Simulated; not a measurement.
The system is NiO2.

```
CELL_PARAMETERS angstrom
2.91215 0.00000 0.00000
-1.45608 2.52200 0.00000
0.00000 0.00000 10.55527
ATOMIC_POSITIONS crystal
Ni 0.00000 0.00000 0.50000
Ni 0.00000 0.00000 0.00000
O 0.33333 0.66667 0.58908
O 0.33333 0.66667 0.91092
O 0.66667 0.33333 0.41092
O 0.66667 0.33333 0.08908
```

The cell comes from a database or a generator and needn't be the stable form of this composition.

Base run:

* Program: an electronic-structure code
* Functional: PBE
* Potentials or basis: built-in PAW
* Cutoff: 420 eV (not typed: the program's choice for these potentials)
* k mesh: 9 × 9 × 2
* Occupations: fermi-dirac, width 0.05 eV
* Spin: collinear spin, ferromagnetic start
* Starting moments: [2.0, 2.0, 0.0, 0.0, 0.0, 0.0] μB
* Fixed moment: 4 μB

Its results: pressure -0.4 GPa; site moments Ni +1.07; O +0.40 μB; largest force 0.405 eV/Å.

Q: The run is repeated on the same cell with these changes: fixed moment from 4 μB to 2 μB; moments at the start from [2.0, 2.0, 0.0, 0.0, 0.0, 0.0] to [1.0, 1.0, 0.0, 0.0, 0.0, 0.0]. What comes out?

A: Pressure -5.6 GPa; site moments Ni +0.56; O +0.19 μB; largest force 0.588 eV/Å.

Caveats: the total moment is fixed, so each spin has its own Fermi level; the thresholds are loose for stress.

Of two timed runs behind this (PBE single point; inputs of 6 atoms), the shorter took 4.8 s of wall time and the longer 5.1 s, on 2 threads of Intel Xeon Platinum 8488C (Sapphire Rapids). Launch command: `dft run input.yaml --threads 2 --pin off --max-ram 5632MiB --backend cpu --events-out ev --progress --plain --runs-dir out`. The hosts were shared, and the program was a development build.
